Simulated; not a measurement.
# CuTe (Pmmn): one cell, many starting occupations (series 2), part 2 of 3

Aim: start the open shells of CuTe (Pmmn) from different occupation matrices at one fixed cell, and see in which states the SCF ends. Cell and atoms stay fixed.

DFT PBE+U (U_eff = 4 eV on Cu d), plane waves, PAW. The steps go on from the part before.

## Step 3: Random orbitals: single harmonics, second filling

input.yaml reads:

```yaml
crystal:
  lattice:
    - [3.09999976, 0.0, 0.0]
    - [0.0, 4.01999969, 0.0]
    - [0.0, 0.0, 6.85999947]
  atoms:
    - { symbol: Cu, position: [0.0, 0.5, 0.449], spin: 1.0, spin_axis: [0.57735, 0.57735, 0.57735] }
    - { symbol: Cu, position: [0.5, 0.0, 0.551], spin: 1.0, spin_axis: [-0.57735, -0.57735, -0.57735] }
    - { symbol: Te, position: [0.0, 0.0, 0.223] }
    - { symbol: Te, position: [0.5, 0.5, 0.777] }
basis:
  ecutwfc: 420
  ecutrho_ratio: 4
kpoints:
  mp_grid: { grid: [6, 5, 3] }
hamiltonian:
  xc: pbe
  hubbard:
    sites:
      - { site: 0, l: d, u_eff: 4.0, starting_ns: [{ occupation_matrix: s0 }] }
      - { site: 1, l: d, u_eff: 4.0, starting_ns: [{ occupation_matrix: s1 }] }
    occupation_matrices:
      s0:
        spinor_matrix:
          - [[0.97, 0.0], [0.0, 0.0], [0.0, 0.0], [0.0, 0.0], [0.0, 0.0], [0.0, 0.0], [0.0, 0.0], [0.0, 0.0], [0.0, 0.0], [0.0, 0.0]]
          - [[0.0, 0.0], [0.97, 0.0], [0.0, 0.0], [0.0, 0.0], [0.0, 0.0], [0.0, 0.0], [0.0, 0.0], [0.0, 0.0], [0.0, 0.0], [0.0, 0.0]]
          - [[0.0, 0.0], [0.0, 0.0], [0.97, 0.0], [0.0, 0.0], [0.0, 0.0], [0.0, 0.0], [0.0, 0.0], [0.0, 0.0], [0.0, 0.0], [0.0, 0.0]]
          - [[0.0, 0.0], [0.0, 0.0], [0.0, 0.0], [0.97, 0.0], [0.0, 0.0], [0.0, 0.0], [0.0, 0.0], [0.0, 0.0], [0.0, 0.0], [0.0, 0.0]]
          - [[0.0, 0.0], [0.0, 0.0], [0.0, 0.0], [0.0, 0.0], [0.76924, 0.0], [0.0, 0.0], [0.0, 0.0], [0.0, 0.0], [0.0, 0.0], [0.27424, -0.27424]]
          - [[0.0, 0.0], [0.0, 0.0], [0.0, 0.0], [0.0, 0.0], [0.0, 0.0], [0.97, 0.0], [0.0, 0.0], [0.0, 0.0], [0.0, 0.0], [0.0, 0.0]]
          - [[0.0, 0.0], [0.0, 0.0], [0.0, 0.0], [0.0, 0.0], [0.0, 0.0], [0.0, 0.0], [0.97, 0.0], [0.0, 0.0], [0.0, 0.0], [0.0, 0.0]]
          - [[0.0, 0.0], [0.0, 0.0], [0.0, 0.0], [0.0, 0.0], [0.0, 0.0], [0.0, 0.0], [0.0, 0.0], [0.97, 0.0], [0.0, 0.0], [0.0, 0.0]]
          - [[0.0, 0.0], [0.0, 0.0], [0.0, 0.0], [0.0, 0.0], [0.0, 0.0], [0.0, 0.0], [0.0, 0.0], [0.0, 0.0], [0.97, 0.0], [0.0, 0.0]]
          - [[0.0, 0.0], [0.0, 0.0], [0.0, 0.0], [0.0, 0.0], [0.27424, 0.27424], [0.0, 0.0], [0.0, 0.0], [0.0, 0.0], [0.0, 0.0], [0.22076, 0.0]]
      s1:
        spinor_matrix:
          - [[0.97, 0.0], [0.0, 0.0], [0.0, 0.0], [0.0, 0.0], [0.0, 0.0], [0.0, 0.0], [0.0, 0.0], [0.0, 0.0], [0.0, 0.0], [0.0, 0.0]]
          - [[0.0, 0.0], [0.97, 0.0], [0.0, 0.0], [0.0, 0.0], [0.0, 0.0], [0.0, 0.0], [0.0, 0.0], [0.0, 0.0], [0.0, 0.0], [0.0, 0.0]]
          - [[0.0, 0.0], [0.0, 0.0], [0.97, 0.0], [0.0, 0.0], [0.0, 0.0], [0.0, 0.0], [0.0, 0.0], [0.0, 0.0], [0.0, 0.0], [0.0, 0.0]]
          - [[0.0, 0.0], [0.0, 0.0], [0.0, 0.0], [0.97, 0.0], [0.0, 0.0], [0.0, 0.0], [0.0, 0.0], [0.0, 0.0], [0.0, 0.0], [0.0, 0.0]]
          - [[0.0, 0.0], [0.0, 0.0], [0.0, 0.0], [0.0, 0.0], [0.22076, 0.0], [0.0, 0.0], [0.0, 0.0], [0.0, 0.0], [0.0, 0.0], [-0.27424, 0.27424]]
          - [[0.0, 0.0], [0.0, 0.0], [0.0, 0.0], [0.0, 0.0], [0.0, 0.0], [0.97, 0.0], [0.0, 0.0], [0.0, 0.0], [0.0, 0.0], [0.0, 0.0]]
          - [[0.0, 0.0], [0.0, 0.0], [0.0, 0.0], [0.0, 0.0], [0.0, 0.0], [0.0, 0.0], [0.97, 0.0], [0.0, 0.0], [0.0, 0.0], [0.0, 0.0]]
          - [[0.0, 0.0], [0.0, 0.0], [0.0, 0.0], [0.0, 0.0], [0.0, 0.0], [0.0, 0.0], [0.0, 0.0], [0.97, 0.0], [0.0, 0.0], [0.0, 0.0]]
          - [[0.0, 0.0], [0.0, 0.0], [0.0, 0.0], [0.0, 0.0], [0.0, 0.0], [0.0, 0.0], [0.0, 0.0], [0.0, 0.0], [0.97, 0.0], [0.0, 0.0]]
          - [[0.0, 0.0], [0.0, 0.0], [0.0, 0.0], [0.0, 0.0], [-0.27424, -0.27424], [0.0, 0.0], [0.0, 0.0], [0.0, 0.0], [0.0, 0.0], [0.76924, 0.0]]
    ns_hold: { iters: 12 }
scf:
  occupations: { method: gaussian, width: 0.05 }
  lower_state_search: "off"
  max_iter: 150
output:
  forces: true
  stress: true
  eigenvalues: true
  populations: true
  hubbard: { sites: [{ site: 0, l: d }, { site: 1, l: d }] }
magnetization:
  noncollinear: true
  spin_orbit: true
```

The typed matrices put 0.97 on the chosen orbitals and 0.02 on the others, and are held for 12 cycles. This run includes spin–orbit coupling.

Run with:

```bash
dft run input.yaml --threads 4 --pin off --max-ram 6144MiB --backend cpu --events-out ev --progress --plain --runs-dir out
```

Log, cut to the lines that bear on the results:

```text
Warning: output.stress: scf.convergence.dr2_threshold = 1e-7 eV (the SCF's general default) is looser than the 4e-10 eV advised for a printed stress (1e-10 eV for each atom of the cell: 4). What an SCF threshold leaves in a stress goes as its square root, and in the free energy as the [...]
Warning: RAYON_NUM_THREADS=4 ignored (pool sized by the plan → 4); use --threads N
Cu: projections on atomic orbitals take those of the free atom [Ne] 3s2 3p6 3d10 4s1, of charge +0.00 (hamiltonian.pseudopotentials.projection_atoms); the dataset's partial waves leave at most 2.0e-9 of an orbital's norm unspanned inside its sphere
Te: projections on atomic orbitals take those of the free atom [Kr] 4d10 5s2 5p4, of charge +0.00 (hamiltonian.pseudopotentials.projection_atoms); the dataset's partial waves leave at most 2.3e-7 of an orbital's norm unspanned inside its sphere
[...]
WARN: the starting moments were not kept: the SCF closed with an absolute magnetisation of 4.6e-6 μB, where they sum to 2 μB in size (2 sites). That is at most 0.1 of that sum. Measured as dr2_m measures the in/out step, that magnetisation stands 1.8e-12 eV from none, at or under the [...]
WARN: hamiltonian.hubbard: on 2 of 2 specified blocks the occupation matrix of this SCF's result fails the test of the specified filling. At site 0 (sites count from 0 in the list of atoms of the cell that this SCF solves) the least filled combination of the orbitals specified full has [...]
     3     Te     16.2021
  spilling = 0.006020 (of n_electrons = 70.000000)
--- Occupation matrices: 2 shells (run DFT+U table (all-electron-ortho-atomic); ε = 7.73e-4) ---
  Cu0 d_3D: site group C2v (mm2)
  Cu0 d_3D spinor Tr n = 9.8486  λ = 0.974 0.974 0.985 0.985 0.985 0.985 0.988 0.988 0.993 0.993  [2× yz 0.99 E1/2(1.00) | 4× xy 0.50 E1/2(1.00) | 2× z2 0.95 E1/2(1.00) | 2× x2-y2 0.99 E1/2(1.00)]
  specified occupation → Cu0 d_3D spinor: matrix, ‖Δ‖_F = 0.9663, Tr Δ = -1.0986, displaced = 0.5493, d_λ = 0.9551; orbital distance = 1.2237
  Cu1 d_3D: site group C2v (mm2)
  Cu1 d_3D spinor Tr n = 9.8486  λ = 0.974 0.974 0.985 0.985 0.985 0.985 0.988 0.988 0.993 0.993  [2× yz 0.99 E1/2(1.00) | 4× xy 0.50 E1/2(1.00) | 2× z2 0.95 E1/2(1.00) | 2× x2-y2 0.99 E1/2(1.00)]
  specified occupation → Cu1 d_3D spinor: matrix, ‖Δ‖_F = 0.9663, Tr Δ = -1.0986, displaced = 0.5493, d_λ = 0.9551; orbital distance = 1.2237
  Tr n, λ and their labels are of the run-group-symmetrised matrices; stabiliser: 16 of 16 elements of G0×{1,Θ} (closed), max defect 7.7e-8 at τ = 1.6e-4
```

It took 2.5 min on 4 threads of Arm Neoverse V2, shared host; peak memory 2 GiB.

End state: no gap, pressure 6.3 GPa, no moment over 0.05 μB in any sphere, largest force component 0.64 eV/Å, 1 symmetry operation imposed. The program reports that the typed filling wasn't kept.

The shells' filling, with natural orbitals sorted by occupation:

```
         shell     channel  electrons  over 0.8  0.2 to 0.8  under 0.2
Cu 3d (atom 1)  both spins       9.85        10           0          0
```

## Step 4: Random orbitals: fully mixed, first filling

input.yaml reads:

```yaml
crystal:
  lattice:
    - [3.09999976, 0.0, 0.0]
    - [0.0, 4.01999969, 0.0]
    - [0.0, 0.0, 6.85999947]
  atoms:
    - { symbol: Cu, position: [0.0, 0.5, 0.449], spin: 1.0, spin_axis: [0.57735, 0.57735, 0.57735] }
    - { symbol: Cu, position: [0.5, 0.0, 0.551], spin: 1.0, spin_axis: [-0.57735, -0.57735, -0.57735] }
    - { symbol: Te, position: [0.0, 0.0, 0.223] }
    - { symbol: Te, position: [0.5, 0.5, 0.777] }
basis:
  ecutwfc: 420
  ecutrho_ratio: 4
kpoints:
  mp_grid: { grid: [6, 5, 3] }
hamiltonian:
  xc: pbe
  hubbard:
    sites:
      - { site: 0, l: d, u_eff: 4.0, starting_ns: [{ occupation_matrix: s0 }] }
      - { site: 1, l: d, u_eff: 4.0, starting_ns: [{ occupation_matrix: s1 }] }
    occupation_matrices:
      s0:
        spinor_matrix:
          - [[0.9687, 0.0], [0.0038, -0.0047], [0.00308, -6.0e-05], [0.00062, -0.01194], [-0.00072, -0.00836], [0.00178, -0.00178], [0.00123, 0.01161], [-0.00412, 0.00429], [0.01546, 0.01715], [0.0124, 0.01043]]
          - [[0.0038, 0.0047], [0.94191, 0.0], [-0.00922, -0.01096], [-0.04497, 0.03265], [-0.02811, 0.02703], [-0.01161, -0.00123], [0.03837, -0.03837], [0.02756, 0.00238], [0.01682, -0.10603], [0.00147, -0.07533]]
          - [[0.00308, 6.0e-05], [-0.00922, 0.01096], [0.9627, 0.0], [-0.00202, 0.02825], [0.00132, 0.01983], [-0.00429, 0.00412], [-0.00238, -0.02756], [0.00997, -0.00997], [-0.03583, -0.04135], [-0.0289, -0.02529]]
          - [[0.00062, 0.01194], [-0.04497, -0.03265], [-0.00202, -0.02825], [0.86007, 0.0], [-0.07642, 0.0106], [-0.01715, -0.01546], [0.10603, -0.01682], [0.04135, 0.03583], [0.15016, -0.15016], [0.08991, -0.11886]]
          - [[-0.00072, 0.00836], [-0.02811, -0.02703], [0.00132, -0.01983], [-0.07642, -0.0106], [0.91586, 0.0], [-0.01043, -0.0124], [0.07533, -0.00147], [0.02529, 0.0289], [0.11886, -0.08991], [0.07396, -0.07396]]
          - [[0.00178, 0.00178], [-0.01161, 0.00123], [-0.00429, -0.00412], [-0.01715, 0.01546], [-0.01043, 0.0124], [0.96515, 0.0], [0.01418, -0.01754], [0.01149, -0.00022], [0.00231, -0.04455], [-0.00269, -0.03119]]
          - [[0.00123, -0.01161], [0.03837, 0.03837], [-0.00238, 0.02756], [0.10603, 0.01682], [0.07533, 0.00147], [0.01418, 0.01754], [0.86516, 0.0], [-0.0344, -0.04089], [-0.16782, 0.12185], [-0.10491, 0.10088]]
          - [[-0.00412, -0.00429], [0.02756, -0.00238], [0.00997, 0.00997], [0.04135, -0.03583], [0.02529, -0.0289], [0.01149, 0.00022], [-0.0344, 0.04089], [0.94276, 0.0], [-0.00754, 0.10544], [0.00492, 0.07402]]
          - [[0.01546, -0.01715], [0.01682, 0.10603], [-0.03583, 0.04135], [0.15016, 0.15016], [0.11886, 0.08991], [0.00231, 0.04455], [-0.16782, -0.12185], [-0.00754, -0.10544], [0.55975, 0.0], [-0.28519, 0.03955]]
          - [[0.0124, -0.01043], [0.00147, 0.07533], [-0.0289, 0.02529], [0.08991, 0.11886], [0.07396, 0.07396], [-0.00269, 0.03119], [-0.10491, -0.10088], [0.00492, -0.07402], [-0.28519, -0.03955], [0.76793, 0.0]]
      s1:
        spinor_matrix:
          - [[0.9619, 0.0], [-0.06882, -0.01093], [-0.01167, 0.00379], [0.01263, 0.01189], [-0.01992, -0.01732], [-0.00297, 0.00297], [-0.02919, 0.02119], [-0.00288, 0.00566], [0.00898, -0.00027], [-0.01363, 0.00095]]
          - [[-0.06882, 0.01093], [0.37059, 0.0], [-0.09402, 0.04794], [0.12337, 0.08398], [-0.19257, -0.12025], [-0.02119, 0.02919], [-0.2194, 0.2194], [-0.01687, 0.05196], [0.0759, -0.01442], [-0.1145, 0.02647]]
          - [[-0.01167, -0.00379], [-0.09402, -0.04794], [0.95142, 0.0], [0.01263, 0.02304], [-0.02059, -0.03426], [-0.00566, 0.00288], [-0.05196, 0.01687], [-0.0068, 0.0068], [0.01306, 0.00381], [-0.02008, -0.00501]]
          - [[0.01263, -0.01189], [0.12337, -0.08398], [0.01263, -0.02304], [0.93284, 0.0], [0.05648, -0.00223], [0.00027, -0.00898], [0.01442, -0.0759], [-0.00381, -0.01306], [-0.0136, 0.0136], [0.01986, -0.02149]]
          - [[-0.01992, 0.01732], [-0.19257, 0.12025], [-0.02059, 0.03426], [0.05648, 0.00223], [0.88401, 0.0], [-0.00095, 0.01363], [-0.02647, 0.1145], [0.00501, 0.02008], [0.02149, -0.01986], [-0.03147, 0.03147]]
          - [[-0.00297, -0.00297], [-0.02119, -0.02919], [-0.00566, -0.00288], [0.00027, 0.00898], [-0.00095, -0.01363], [0.96783, 0.0], [-0.01844, -0.00293], [-0.00313, 0.00102], [0.00339, 0.00319], [-0.00534, -0.00464]]
          - [[-0.02919, -0.02119], [-0.2194, -0.2194], [-0.05196, -0.01687], [0.01442, 0.0759], [-0.02647, -0.1145], [-0.01844, 0.00293], [0.80939, 0.0], [-0.02519, 0.01284], [0.03306, 0.0225], [-0.0516, -0.03222]]
          - [[-0.00288, -0.00566], [-0.01687, -0.05196], [-0.0068, -0.0068], [-0.00381, 0.01306], [0.00501, -0.02008], [-0.00313, -0.00102], [-0.02519, -0.01284], [0.96502, 0.0], [0.00339, 0.00617], [-0.00552, -0.00918]]
          - [[0.00898, 0.00027], [0.0759, 0.01442], [0.01306, -0.00381], [-0.0136, -0.0136], [0.02149, 0.01986], [0.00339, -0.00319], [0.03306, -0.0225], [0.00339, -0.00617], [0.96004, 0.0], [0.01514, -0.0006]]
          - [[-0.01363, -0.00095], [-0.1145, -0.02647], [-0.02008, 0.00501], [0.01986, 0.02149], [-0.03147, -0.03147], [-0.00534, 0.00464], [-0.0516, 0.03222], [-0.00552, 0.00918], [0.01514, 0.0006], [0.94696, 0.0]]
    ns_hold: { iters: 12 }
scf:
  occupations: { method: gaussian, width: 0.05 }
  lower_state_search: "off"
  max_iter: 150
output:
  forces: true
  stress: true
  eigenvalues: true
  populations: true
  hubbard: { sites: [{ site: 0, l: d }, { site: 1, l: d }] }
magnetization:
  noncollinear: true
  spin_orbit: true
```

The typed matrices are held for 12 cycles. This run includes spin–orbit coupling.

Run with:

```bash
dft run input.yaml --threads 4 --pin off --max-ram 6144MiB --backend cpu --events-out ev --progress --plain --runs-dir out
```

Log, cut to the lines that bear on the results:

```text
Warning: crystal.symmetry: narrowed to the stabiliser of the occupation matrices — unitary ops 1 → 1, anti-unitary 1 → 0; lowered by the specified shells (site 0, l: d), (site 1, l: d); largest admitted image defect 4.4e-16, smallest excluded 4.9e-1 — at a splitting's scale: the group the [...]
Warning: output.stress: scf.convergence.dr2_threshold = 1e-7 eV (the SCF's general default) is looser than the 4e-10 eV advised for a printed stress (1e-10 eV for each atom of the cell: 4). What an SCF threshold leaves in a stress goes as its square root, and in the free energy as the [...]
Warning: RAYON_NUM_THREADS=4 ignored (pool sized by the plan → 4); use --threads N
Cu: projections on atomic orbitals take those of the free atom [Ne] 3s2 3p6 3d10 4s1, of charge +0.00 (hamiltonian.pseudopotentials.projection_atoms); the dataset's partial waves leave at most 2.0e-9 of an orbital's norm unspanned inside its sphere
[...]
WARN: the starting moments were not kept: the SCF closed with an absolute magnetisation of 5.3e-6 μB, where they sum to 2 μB in size (2 sites). That is at most 0.1 of that sum. Measured as dr2_m measures the in/out step, that magnetisation stands 2.8e-12 eV from none, at or under the [...]
WARN: hamiltonian.hubbard: on 2 of 2 specified blocks the occupation matrix of this SCF's result fails the test of the specified filling. At site 0 (sites count from 0 in the list of atoms of the cell that this SCF solves) the least filled combination of the orbitals specified full has [...]
  site symbol       q [e]
     0     Cu     18.5872
     1     Cu     18.5872
     2     Te     16.2021
     3     Te     16.2021
  spilling = 0.006020 (of n_electrons = 70.000000)
--- Occupation matrices: 2 shells (run DFT+U table (all-electron-ortho-atomic); ε = 7.29e-5) ---
  Cu0 d_3D: site group C2v (mm2)
  Cu0 d_3D spinor Tr n = 9.8486  λ = 0.974 0.974 0.985 0.985 0.985 0.985 0.988 0.988 0.993 0.993  [2× yz 0.99 E1/2(1.00) | 2× xz 0.71 E1/2(1.00) | 2× xy 0.73 E1/2(1.00) | 2× z2 0.95 E1/2(1.00) | 2× x2-y2 0.99 E1/2(1.00)]
  specified occupation → Cu0 d_3D spinor: matrix, ‖Δ‖_F = 0.9702, Tr Δ = -1.0986, displaced = 0.5493, d_λ = 0.9551; orbital distance = 1.2104
  Cu1 d_3D: site group C2v (mm2)
  Cu1 d_3D spinor Tr n = 9.8486  λ = 0.974 0.974 0.985 0.985 0.985 0.985 0.988 0.988 0.993 0.993  [2× yz 0.99 E1/2(1.00) | 2× xz 0.71 E1/2(1.00) | 2× xy 0.73 E1/2(1.00) | 2× z2 0.95 E1/2(1.00) | 2× x2-y2 0.99 E1/2(1.00)]
  specified occupation → Cu1 d_3D spinor: matrix, ‖Δ‖_F = 0.9663, Tr Δ = -1.0986, displaced = 0.5493, d_λ = 0.9551; orbital distance = 1.2127
  Tr n, λ and their labels are of the run-group-symmetrised matrices; stabiliser: 16 of 16 elements of G0×{1,Θ} (closed), max defect 6.7e-7 at τ = 1.5e-5
```

Wall time 2.7 min (4 threads of Arm Neoverse V2, shared host); peak memory 1.9 GiB.

Result: no gap, pressure 6.3 GPa, no moment over 0.05 μB in any sphere, largest force component 0.64 eV/Å, 1 symmetry operation imposed. The program reports that the typed filling wasn't kept.

The shells' filling, with natural orbitals sorted by occupation:

```csv
shell,channel,electrons,over 0.8,0.2 to 0.8,under 0.2
Cu 3d (atom 1),both spins,9.85,10,0,0
```

(Part 2 of 3 ends here.)
